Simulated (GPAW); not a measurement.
Here is a GPAW 26.7.0 calculation.

File run.py:

```python
from ase.eos import EquationOfState
from ase.io import Trajectory
from ase.spacegroup import crystal
from ase.units import GPa
from gpaw import GPAW, PW

# Mo 2a
atoms = crystal(['Mo'],
                basis=[[0.0, 0.0, 0.0]],
                spacegroup=229, setting=1,  # Im-3m
                cellpar=[3.16761794, 3.16761794, 3.16761794, 90.0, 90.0, 90.0],
                primitive_cell=True)

traj = Trajectory('eos.traj', 'w')
volumes, energies = [], []
for x in [0.94, 0.96, 0.98, 1.0, 1.02, 1.04, 1.06]:
    a = atoms.copy()
    a.set_cell(atoms.cell * x**(1 / 3), scale_atoms=True)
    calc = GPAW(mode=PW(600),
                xc='LDA',
                kpts={'size': (9, 9, 9), 'gamma': True},
                occupations={'name': 'fermi-dirac', 'width': 0.05},
                nbands=16,
                convergence={'density': 1e-05, 'energy': 1e-05},
                maxiter=150,
                txt=f'eos-{x:.2f}.txt')
    a.calc = calc
    energies.append(a.get_potential_energy(force_consistent=True))
    volumes.append(a.get_volume())
    p = -a.get_stress()[:3].mean() / GPa
    calc.write(f'eos-{x:.2f}.gpw')
    traj.write(a)
    print(f'{x:.2f} {volumes[-1]:10.4f} A^3 {energies[-1]:14.6f} eV {p:9.3f} GPa', flush=True)

v0, e0, B = EquationOfState(volumes, energies, eos='birchmurnaghan').fit()
print(f'V0 = {v0:.4f} A^3, E0 = {e0:.6f} eV, B0 = {B / GPa:.2f} GPa')
```

Potentials or basis: the program's PAW data sets (release 1.2.1) made for this functional, pw.

Launch:

```console
$ OMP_NUM_THREADS=1 python run.py
```

(1) Predict the bulk modulus.

(2) What does it give for the equilibrium volume?

## Answers

(1) 295 GPa (rough).

(2) 15.00 Å³/atom (rough: see the caveat).

Caveat: the minimum lies near or beyond the end of the volumes run.

Time and hardware: the LDA equation of state behind this needed 14 s of wall time on one thread of AMD EPYC 9R45 (Zen 5). The host was shared with other jobs, which can slow a run.
